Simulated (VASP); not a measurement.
Here is a VASP 6.6.1 calculation.

The input INCAR:

```
  ALGO = Fast
  EDIFF = 1E-6
  ENCUT = 520
  GGA = PE
  ISIF = 2
  ISMEAR = 0
  LASPH = True
  LCHARG = True
  LELF = True
  LREAL = False
  LVHAR = True
  LWAVE = False
  NBANDS = 36
  NELM = 100
  PREC = Accurate
  SIGMA = 0.1
```

File KPOINTS:

```
k-points
0
Gamma
  4 4 2
```

File POSCAR:

```
BaH2
1.0
    6.8427982300      0.0000000000      0.0000000000
    0.0000000000      4.1782927500      0.0000000000
    0.0000000000      0.0000000000      7.8907575600
Ba H
4 8
Direct
    0.7605195600      0.2500000000      0.3871137200
    0.2394804100      0.7500000000      0.6128863100
    0.2605195900      0.2500000000      0.1128862900
    0.7394804400      0.7500000000      0.8871136900
    0.5281611100      0.2500000000      0.6808227900
    0.4718389200      0.7500000000      0.3191772100
    0.0281610900      0.2500000000      0.8191772100
    0.9718388900      0.7500000000      0.1808227700
    0.3549160400      0.7500000000      0.9284305000
    0.6450839600      0.2500000000      0.0715695300
    0.8549160400      0.7500000000      0.5715695000
    0.1450839500      0.2500000000      0.4284304700
```

Potentials or basis: VASP PAW PBE potentials, release 64 (Ba_sv, H).

The run is started by

```sh
$ cat potpaw_PBE.64/Ba_sv/POTCAR potpaw_PBE.64/H/POTCAR > POTCAR
$ mpirun -np 1 vasp_std > vasp.out
```

(1) What does it give for the band gap on the k mesh?

(2) Predict the largest force.

(3) Estimate the pressure.

## Answers

(1) 3.01 eV, indirect (least direct gap 3.47 eV).

(2) 0.023 eV/Å.

(3) -0.1 GPa.

Caveat: spin-orbit coupling is left out, which moves the levels of the heavy elements.

The PBE single point behind this (12 atoms in its input) took 2.6 min of wall time on one MPI rank of Intel Xeon 6975P-C (Granite Rapids). The host was shared, so the time is rough.
